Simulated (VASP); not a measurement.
Crystal: Ga2Pt.

```
Ga Pt
1.0
     0.00000    2.96792    2.96792
     2.96792    0.00000    2.96792
     2.96792    2.96792    0.00000
Ga Pt
2 1
Direct
  0.75000 0.75000 0.75000
  0.25000 0.25000 0.25000
  0.00000 0.00000 0.00000
```

The cell comes from a database or a generator and needn't be the stable form of this composition.

```yaml
Program: VASP 6.6.1
Task: relaxation of cell and atoms
Functional: PBE
Potentials_or_basis: VASP PAW PBE potentials, release 64 (Ga_d, Pt)
Cutoff: 600 eV
k_mesh: 6 × 6 × 6
Occupations: gaussian, width 0.1 eV
Spin: no spin polarisation
```

At the start: pressure 4.7 GPa; volume 17.43 Å³/atom.

How do energy, volume and symmetry change on relaxing?

Over 3 steps the energy falls by 9.7 meV/atom and the volume is 18.12 Å³/atom (+4.0 %); space group Fm-3m (No. 225, to 0.05 Å).

The path:
| step | energy change (eV) | largest force (eV/Å) | pressure (GPa) | volume (Å³) |
| --- | --- | --- | --- | --- |
| 1 | 0.0000 | 0.0000 | 4.74 | 52.29 |
| 2 | -0.0067 | 0.0000 | -3.61 | 56.29 |
| 3 | -0.0292 | 0.0000 | -0.01 | 54.36 |

Final structure:
```
Ga Pt
1.0
     0.00000    3.00657    3.00657
     3.00657    0.00000    3.00657
     3.00657    3.00657    0.00000
Ga Pt
2 1
Direct
  0.75000 0.75000 0.75000
  0.25000 0.25000 0.25000
  0.00000 0.00000 0.00000
```

Cost: the PBE cell relaxation behind this (3 atoms in its input) took 89 s of wall time on one MPI rank of Intel Xeon Platinum 8488C (Sapphire Rapids). Command: `mpirun -np 1 vasp_std > vasp.out`. The host was shared with other jobs, which can slow a run.
